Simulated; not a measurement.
# EuO (rocksalt): the equilibrium volume

At what volume is EuO (rocksalt) free of pressure?

Method: DFT PBE, scalar-relativistic, plane waves, PAW.

**Experimental background.**

Reference works give the cubic cell edge of EuO as $5.143$ Å [3] and $5.1439$ Å [4], and its Curie temperature as $69.2$ K [3] and $69.3$ K [2]. These Curie temperatures are for undoped EuO; electron doping, by oxygen deficiency or by Gd for example, can raise the ordering temperature. An epitaxial film on Si(001) orders at $69$ K and reaches $7\,\mu_B$ per Eu at $2$ K [6].

In an undoped single crystal, the zero-field $^{153}$Eu NMR central line lies at $138.45$ MHz at $4.2$ K [1]. The quadrupole splitting falls from about $0.75$ MHz at $4.2$ K to about $0.55$ MHz at $41.4$ K [1]. A three-magnon fit to the spin-lattice relaxation, with an exchange enhancement factor of about $8$, gives $(J_1+J_2)/k_B = 0.755 \pm 0.01$ K [1]. This agrees with earlier neutron scattering on single crystals, quoted in the same paper: $J_1/k_B = 0.625 \pm 0.007$ K and $J_2/k_B = 0.125 \pm 0.01$ K [1].

X-ray diffraction on polycrystalline EuO in neon shows a volume collapse of about $0.5\%$ near $35$ GPa without a change of structure, which the authors consider likely to be electronic in origin [10]. The first-order transition to the CsCl structure starts near $44$ GPa on compression, and both phases coexist up to $59$ GPa [10].

The compiled optical gap is $1.115$ eV at room temperature [3]; another reference work gives $1.12$ eV [7]. A calculation for the ferromagnetic ground state should be compared with a smaller gap than the room-temperature one, because magnetic order lowers the spin-up conduction band. The static dielectric constant, quoted from earlier infrared reflectivity on a crystal, is about $24$ [12].

Spin-resolved O K-edge absorption on a polycrystalline film at $20$ K shows spin-up and spin-down peaks at $536.0$ and $536.8$ eV, which seem to merge at $536.4$ eV above the Curie temperature [9]. The paper puts the nearly rigid exchange splitting near the conduction-band bottom at up to $0.6$ eV [9], whereas the peak positions differ by $0.8$ eV. These are energies of core-excited states, not ground-state band energies. In photoemission from Sm-doped films, the Eu$^{2+}$ $4f^7 \rightarrow 4f^6$ peak lies at about $2$ eV binding energy [11].

The remaining film values are doubtful as properties of bulk EuO. A $2$ nm film on hydrogen-passivated Si(001) has a moment of $4.4\,\mu_B$ per Eu$^{2+}$ at $2$ K, which its authors call close to bulk [8], though it is well below $7\,\mu_B$. A nanocrystalline film on Si, judged ferromagnetic by its authors, gives $5.7\,\mu_B$ per Eu at $10$ K in $5$ T, a field too weak to saturate it fully [5]. Ellipsometry on such films gives a refractive index of $2.1$ with negligible absorption, from which the authors conclude that there is no band gap in the near infrared [5]. That conflicts with the compiled gap, which falls within this spectral range.

Sources

[1] "Magnetic properties of pure and Gd doped EuO probed by NMR" (2004, arXiv:cond-mat/0410255)
[2] a printed reference work, on spin filter tunnel barriers and europium chalcogenides
[3] a printed reference work, on magnetic semiconductors: europium chalcogenides structure and properties
[4] a printed reference work, on lattice parameters of rock-salt type crystals
[5] "Highly oriented EuO nanocrystalline films via reduction process - NIR optical response" (2017, arXiv:1706.08291)
[6] "Atomic-Scale Engineering of Abrupt Interface for Direct Spin Contact of Ferromagnetic Semiconductor with Silicon" (2016, doi:10.1038/srep22841)
[7] a printed reference work, on spin filter barriers and multiferroic spintronic materials
[8] "Interface Engineering to Create a Strong Spin Filter Contact to Silicon" (2015, arXiv:1504.05108)
[9] "Exchange Splitting and Charge Carrier Spin Polarization in EuO" (2001, arXiv:cond-mat/0105527)
[10] "Reentrant valence transition in EuO at high pressures: beyond the bond-valence model" (2012, arXiv:1204.3003)
[11] "Valence state of Sm in single crystalline EuO thin films" (2017, arXiv:1701.09171)
[12] "Strain-induced increase of dielectric constant in EuO thin film" (2019, arXiv:1905.11051)

The runs below aren't set against these values.

**1. The starting structure**

Symmetry: Fm-3m, No. 225, cubic system. The conventional cell has a = 5.161 Å, b = 5.161 Å, c = 5.161 Å, α = 90.00°, β = 90.00°, γ = 90.00°. Eu (site symmetry m-3m) has 6 O at 2.58 Å as nearest neighbours. O (site symmetry m-3m) has 6 Eu at 2.58 Å as nearest neighbours.

Coordinates:

```cif
data_structure
_symmetry_space_group_name_H-M 'P 1'
_symmetry_Int_Tables_number 1
_cell_length_a 3.6494
_cell_length_b 3.6494
_cell_length_c 3.6494
_cell_angle_alpha 60.000
_cell_angle_beta 60.000
_cell_angle_gamma 60.000
_cell_volume 34.37
loop_
_atom_site_label
_atom_site_type_symbol
_atom_site_fract_x
_atom_site_fract_y
_atom_site_fract_z
_atom_site_occupancy
Eu1 Eu 0.50000 0.50000 0.50000 1
O1 O 0.00000 0.00000 0.00000 1
```

Starting moments: Eu 7.00 μB.

**2. At the starting volume**

input.yaml

```yaml
crystal:
  lattice:
    - [0.0, 2.5804963647, 2.5804963647]
    - [2.5804963647, 0.0, 2.5804963647]
    - [2.5804963647, 2.5804963647, 0.0]
  atoms:
    - { symbol: Eu, position: [0.5, 0.5, 0.5], spin: 7.0 }
    - { symbol: O, position: [0.0, 0.0, 0.0] }
basis:
  ecutwfc: 420
  ecutrho_ratio: 4
kpoints:
  mp_grid: { grid: [12, 12, 12] }
hamiltonian:
  xc: pbe
scf:
  occupations: { method: gaussian, width: 0.05 }
output:
  forces: true
  stress: true
  eigenvalues: true
  populations: true
magnetization:
  spin_polarized: true
```

The program printed, cut to the lines that bear on the results:

```text
Warning: RAYON_NUM_THREADS=2 ignored (pool sized by the plan → 2); use --threads N
Eu: projections on atomic orbitals take those of the free atom [Kr 4d10] 4f7 5s2 5p6 5d0 6s2, of charge +0.00 (hamiltonian.pseudopotentials.projection_atoms); the dataset's partial waves leave at most 1.0e-3 of an orbital's norm unspanned inside its sphere
[...]
Pseudopotentials: kind: paw
Pseudopotential: Eu, paw, valence charge 17, recommended cutoff 420 eV (normal), Eu.paw
Pseudopotential: O, paw, valence charge 6, recommended cutoff 420 eV (normal), O.paw
Functional definition: PBE
[...]
Crystal: 2 atoms, lattice volume = 34.367 Å³
Basis set: ecut = 420 eV, 645 PW (Γ), exchange–correlation on 50×50×50 points (8 copies of the dense FFT grid, shifted against one another)
Bands: 19, of which v1, the nominal top of the filled ones, is band 12 counted from 1 (11 counted from 0)
Symmetry: 48 space group operations
Space group: Fm-3m (ITA 225), of the structure as read, at distance tolerance 3.3e-5 Å
Magnetic group: BNS 225.116 (UNI 1618), of the structure as read, at distance tolerance 3.3e-5 Å
k-points: 72 of 1728
[...]
Starting moments: Σ|m| = 7 μB on 1 of 2 sites
[...]
SCF iter   1: F=—  HF=-9337.624841 eV  |F-HF|=—  |Δ(HF+E_count)|=         —  Δρ=6.60e-2 (↑6.44e-2 ↓6.60e-2)  dr2=5.96e0  dr2_m=2.33e-1  M=6.847 μB ∫|m|=6.913 μB  β_m=0.30  ethr=3.10e-3  ⟨swp⟩=5.8  Hψ=11299  notcnv=0
[...]
the search or the solves at the SCF's close seem to have found levels that the self-consistency loop had missed (the run counts 1). By its estimate they hold under 1e-12 electrons; where the run keeps them, the occupations were computed again with them
SCF converged after 12 iterations
Magnetization: 6.9877 μB (14.9939 up, 8.0061 down)
Absolute magnetization: 7.1818 μB (∫|ρ↑−ρ↓|, with the PAW one-centre terms)
Spin contamination: 0.0148 ħ² per cell (⟨S²⟩ above its minimum at these occupations)
Per-site moments (μB) at R_I (Å): [(6.629922102925499, 1.06445475043875), (-0.0804156435463878, 1.06445475043875)]
Free energy (F): -9336.998994 eV
[...]
E sigma→0 (E₀):  -9336.998368 eV
Entropy (-TS):   -0.001254 eV (-0.627 meV/atom)
Fermi energy:    13.900171 eV
[...]
--- Forces (eV/Å), atoms counted from 1 ---
  atom   1  Eu     0.00000000    -0.00000000     0.00000000
  atom   2  O     -0.00000000     0.00000000     0.00000000
[...]
--- Stress (GPa, compression-positive) ---
       -4.833898      -0.000000      -0.000000
       -0.000000      -4.833898       0.000000
       -0.000000      -0.000000      -4.833898
  P = ⅓ Tr σ = -4.8339 GPa (-48.339 kbar)
--- Band table (eV; the first three rows and the last of 144) ---
  k-point 0 ↑: bands = ["-27.5743", "-5.9845", "-5.9845", "-5.9845", "-4.7679", "10.0850", "10.0850", "10.0850", "13.2602", "13.4834", "13.6598", "13.6598", "13.6598", "13.9554", "13.9554", "13.9554", "15.5582", "15.5582", "15.5582"]
[...]
--- Löwdin populations: 2 sites ---
  site symbol       q [e]    m [muB]
     0     Eu     16.4269     7.0824
     1      O      6.5395    -0.1029
  spilling = 0.001463 (of n_electrons = 23.000000)
```

It took 8.6 s on 2 threads of an Arm CPU, shared host; peak memory 0.41 GiB.

Result: volume 17.183 Å³/atom, pressure -4.83 GPa, metallic, moments in the atoms' spheres Eu 6.63; O -0.08 μB.

**3. Stepping to 16.630 Å³/atom**

input.yaml

```yaml
crystal:
  lattice:
    - [0.0, 2.5524734692, 2.5524734692]
    - [2.5524734692, 0.0, 2.5524734692]
    - [2.5524734692, 2.5524734692, 0.0]
  atoms:
    - { symbol: Eu, position: [0.5, 0.5, 0.5], spin: 7.29 }
    - { symbol: O, position: [0.0, 0.0, 0.0] }
basis:
  ecutwfc: 420
  ecutrho_ratio: 4
kpoints:
  mp_grid: { grid: [12, 12, 12] }
hamiltonian:
  xc: pbe
scf:
  occupations: { method: gaussian, width: 0.05 }
output:
  forces: true
  stress: true
  eigenvalues: true
  populations: true
magnetization:
  spin_polarized: true
```

The program printed, cut to the lines that bear on the results:

```text
Warning: where an SCF of this run starts from atoms to list the orders of its open shells, Eu (site 0, from 0) starts with 6.32 μB on its 4f shell and 0.68 μB on its 5d shell, in the place of the 7.29 μB that the deck gives it: its open shells can hold no more by Hund's first rule. To [...]
Warning: RAYON_NUM_THREADS=2 ignored (pool sized by the plan → 2); use --threads N
Eu: projections on atomic orbitals take those of the free atom [Kr 4d10] 4f7 5s2 5p6 5d0 6s2, of charge +0.00 (hamiltonian.pseudopotentials.projection_atoms); the dataset's partial waves leave at most 1.0e-3 of an orbital's norm unspanned inside its sphere
[...]
[... 4 set-up lines as earlier in the session ...]
[...]
Crystal: 2 atoms, lattice volume = 33.259 Å³
Basis set: ecut = 420 eV, 645 PW (Γ), exchange–correlation on 50×50×50 points (8 copies of the dense FFT grid, shifted against one another)
[...]
Spin contamination: 0.0150 ħ² per cell (⟨S²⟩ above its minimum at these occupations)
Per-site moments (μB) at R_I (Å): [(6.601411998002672, 1.0528953060450001), (-0.07924899552608004, 1.0528953060450001)]
Free energy (F): -9337.024044 eV
[...]
E sigma→0 (E₀):  -9337.023325 eV
Entropy (-TS):   -0.001437 eV (-0.719 meV/atom)
Fermi energy:    14.412354 eV
[...]
--- Forces (eV/Å), atoms counted from 1 ---
  atom   1  Eu     0.00000000    -0.00000000     0.00000000
  atom   2  O     -0.00000000     0.00000000     0.00000000
[...]
--- Stress (GPa, compression-positive) ---
       -2.322211      -0.000000       0.000000
        0.000000      -2.322211      -0.000000
        0.000000       0.000000      -2.322211
  P = ⅓ Tr σ = -2.3222 GPa (-23.222 kbar)
--- Band table (eV; the first three rows and the last of 144) ---
  k-point 0 ↑: bands = ["-27.0479", "-5.4185", "-5.4185", "-5.4185", "-4.3737", "10.5064", "10.5064", "10.5064", "13.7444", "14.1553", "14.1691", "14.1691", "14.1691", "14.4866", "14.4866", "14.4866", "16.0693", "16.0693", "16.0693", "18.3517"]
[...]
--- Löwdin populations: 2 sites ---
  site symbol       q [e]    m [muB]
     0     Eu     16.4478     7.0590
     1      O      6.5202    -0.1020
  spilling = 0.001389 (of n_electrons = 23.000000)
```

Run time: 8.9 s. Hardware: 2 threads of an Arm CPU, shared host; peak memory 0.41 GiB.

Result: volume 16.630 Å³/atom, pressure -2.32 GPa, metallic, moments in the atoms' spheres Eu 6.60; O -0.08 μB.

**4. Stepping to 16.195 Å³/atom**

input.yaml

```yaml
crystal:
  lattice:
    - [0.0, 2.5300151094, 2.5300151094]
    - [2.5300151094, 0.0, 2.5300151094]
    - [2.5300151094, 2.5300151094, 0.0]
  atoms:
    - { symbol: Eu, position: [0.5, 0.5, 0.5], spin: 7.26 }
    - { symbol: O, position: [0.0, 0.0, 0.0] }
basis:
  ecutwfc: 420
  ecutrho_ratio: 4
kpoints:
  mp_grid: { grid: [12, 12, 12] }
hamiltonian:
  xc: pbe
scf:
  occupations: { method: gaussian, width: 0.05 }
output:
  forces: true
  stress: true
  eigenvalues: true
  populations: true
magnetization:
  spin_polarized: true
```

The program printed, cut to the lines that bear on the results:

```text
Warning: where an SCF of this run starts from atoms to list the orders of its open shells, Eu (site 0, from 0) starts with 6.32 μB on its 4f shell and 0.68 μB on its 5d shell, in the place of the 7.26 μB that the deck gives it: its open shells can hold no more by Hund's first rule. To [...]
Warning: RAYON_NUM_THREADS=2 ignored (pool sized by the plan → 2); use --threads N
Eu: projections on atomic orbitals take those of the free atom [Kr 4d10] 4f7 5s2 5p6 5d0 6s2, of charge +0.00 (hamiltonian.pseudopotentials.projection_atoms); the dataset's partial waves leave at most 1.0e-3 of an orbital's norm unspanned inside its sphere
[...]
[... 4 set-up lines as earlier in the session ...]
[...]
Crystal: 2 atoms, lattice volume = 32.389 Å³
Basis set: ecut = 420 eV, 609 PW (Γ), exchange–correlation on 48×48×48 points (8 copies of the dense FFT grid, shifted against one another)
[...]
Spin contamination: 0.0152 ħ² per cell (⟨S²⟩ above its minimum at these occupations)
Per-site moments (μB) at R_I (Å): [(6.582128569184801, 1.0436312326275), (-0.07839070283252333, 1.0436312326275)]
Free energy (F): -9337.030129 eV
[...]
E sigma→0 (E₀):  -9337.029404 eV
Entropy (-TS):   -0.001451 eV (-0.725 meV/atom)
Fermi energy:    14.854720 eV
[...]
--- Forces (eV/Å), atoms counted from 1 ---
  atom   1  Eu     0.00000000     0.00000000     0.00000000
  atom   2  O     -0.00000000     0.00000000     0.00000000
[...]
--- Stress (GPa, compression-positive) ---
        0.137968       0.000000      -0.000000
        0.000000       0.137968       0.000000
       -0.000000       0.000000       0.137968
  P = ⅓ Tr σ = 0.1380 GPa (1.380 kbar)
--- Band table (eV; the first three rows and the last of 144) ---
  k-point 0 ↑: bands = ["-26.6082", "-4.9456", "-4.9456", "-4.9456", "-4.0419", "10.8610", "10.8610", "10.8610", "14.1538", "14.6026", "14.6026", "14.6026", "14.7114", "14.9388", "14.9388", "14.9388", "16.4895", "16.4895", "16.4895", "18.8361"]
[...]
--- Löwdin populations: 2 sites ---
  site symbol       q [e]    m [muB]
     0     Eu     16.4644     7.0529
     1      O      6.5049    -0.1017
  spilling = 0.001334 (of n_electrons = 23.000000)
```

Wall time 9.4 s (2 threads of an Arm CPU, shared host); peak memory 0.4 GiB.

Result: volume 16.195 Å³/atom, pressure 0.14 GPa, metallic, moments in the atoms' spheres Eu 6.58; O -0.08 μB.

**5. The way to zero pressure**

| step | level | mesh | relaxed | volume (Å³/atom) | pressure (GPa) |
| --- | --- | --- | --- | --- | --- |
| 2 | PBE | 12×12×12 | nothing | 17.183 | -4.83 |
| 3 | PBE | 12×12×12 | nothing | 16.630 | -2.32 |
| 4 | PBE | 12×12×12 | nothing | 16.195 | 0.14 |

The cell before and after:

| cell as typed | before | after | change |
| --- | --- | --- | --- |
| a (Å) | 3.649 | 3.578 | -2.0 % |
| b (Å) | 3.649 | 3.578 | -2.0 % |
| c (Å) | 3.649 | 3.578 | -2.0 % |
| volume (Å³/atom) | 17.183 | 16.195 | -5.8 % |
| shortest distance (Å) | 2.580 | 2.530 | -2.0 % |
| space group | Fm-3m | Fm-3m | same |

**6. Results**

| quantity | value |
| --- | --- |
| volume | 16.195 Å³/atom |
| pressure | 0.14 GPa |
| conventional cell | a = 5.060 Å, b = 5.060 Å, c = 5.060 Å, α = 90.00°, β = 90.00°, γ = 90.00° |
| gap on the mesh | none (metal) |
| spin moments in spheres | Eu 6.58; O -0.08 μB |

What this shows: From the first run shown, the volume went from 17.18 to 16.19 Å³/atom (-5.8 %) in 3 runs, where the pressure is zero within 0.14 GPa. No U or exact exchange acts on the open f shell of Eu, so the metal found here may be the functional's error. Spin–orbit coupling is left out, though the cell holds Eu; it splits the 4f levels. The compound is known to have a gap; a metallic result here is the functional's error, not the solid's nature.
